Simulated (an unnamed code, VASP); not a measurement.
Given: the input of a run of VASP 6.6.1 on HfN.

The input INCAR:

```
SYSTEM = HfN
PREC = Accurate ; ENCUT = 520
EDIFF = 1E-7 ; ISMEAR = -1
SIGMA = 0.05 ; LREAL = .FALSE.
LASPH = .TRUE. ; NELM = 100
ALGO = Normal ; ISIF = 2
LWAVE = .FALSE. ; LCHARG = .FALSE.
GGA = PE ; NBANDS = 14
```

Contents of KPOINTS:

```
Automatic mesh
0
G
  9 9 9
  0 0 0
```

The input POSCAR:

```
HfN
1.0
    0.0000000000      2.4871259940      2.4871259940
    2.4871259940      0.0000000000      2.4871259940
    2.4871259940      2.4871259940      0.0000000000
Hf N
1 1
Direct
    0.0000000000      0.0000000000      0.0000000000
    0.2500000000      0.2500000000      0.2500000000
```

Potentials or basis: VASP PAW PBE potentials, release 64 (Hf_pv, N).

Run with:

```bash
$ cat potpaw_PBE.64/Hf_pv/POTCAR potpaw_PBE.64/N/POTCAR > POTCAR
$ mpirun -np 1 vasp_std > vasp.out
```

Problem. Set up the same calculation for the unnamed code. Potentials there: unnamed-code PAW.

Solution. As run (the cutoff follows the program's own potentials):

Contents of input.yaml:

```yaml
crystal:
  lattice:
    - [0.0, 2.487125994, 2.487125994]
    - [2.487125994, 0.0, 2.487125994]
    - [2.487125994, 2.487125994, 0.0]
  atoms:
    - { symbol: Hf, position: [0.0, 0.0, 0.0] }
    - { symbol: "N", position: [0.25, 0.25, 0.25] }
hamiltonian:
  xc: pbe
  pseudopotentials: { kind: paw }
kpoints:
  mp_grid: { grid: [9, 9, 9] }
scf:
  occupations: { method: fermi_dirac, width: 0.05 }
output:
  forces: true
  stress: true
  eigenvalues: true
```

Potentials or basis: unnamed-code PAW.

Command:

```console
$ dft run input.yaml --threads 2 --pin off --max-ram 5120MiB --backend cpu --events-out ev --progress --plain --runs-dir out
```

Both were run:

|  | VASP | unnamed code | unnamed code less VASP |
| --- | --- | --- | --- |
| gap on the k mesh at the Fermi level (eV) | none | none | - |
| pressure (GPa) | -7.3 | -6.2 | +1.08 |

A gap of «none» marks a metal or a gap that the smearing closes. With one functional, cell and mesh, what is left measures potentials, basis and numerics. The two sets of potentials don't hold the same shells in valence.

Caveats: the pressure holds a Pulay correction of +0.4 GPa for the finite cutoff (unnamed code). The runs have no spin-orbit coupling, so splittings on Hf are missing.

Run times:

|  | VASP | unnamed code |
| --- | --- | --- |
| wall time | not given | 1.1 s |
| run on | 1 core | 2 threads |
| processor | Intel Xeon Platinum 8488C (Sapphire Rapids) | Arm Neoverse V1 |
| launch command | `mpirun -np 1 vasp_std > vasp.out` | `dft run input.yaml --threads 2 --pin off --max-ram 5120MiB --backend cpu --events-out ev --progress --plain --runs-dir out` |

Each time is that of a single run on a host shared with other jobs, which can slow it. A run may also have computed things that aren't shown. The unnamed code was a development build. These times show the scale of the cost.
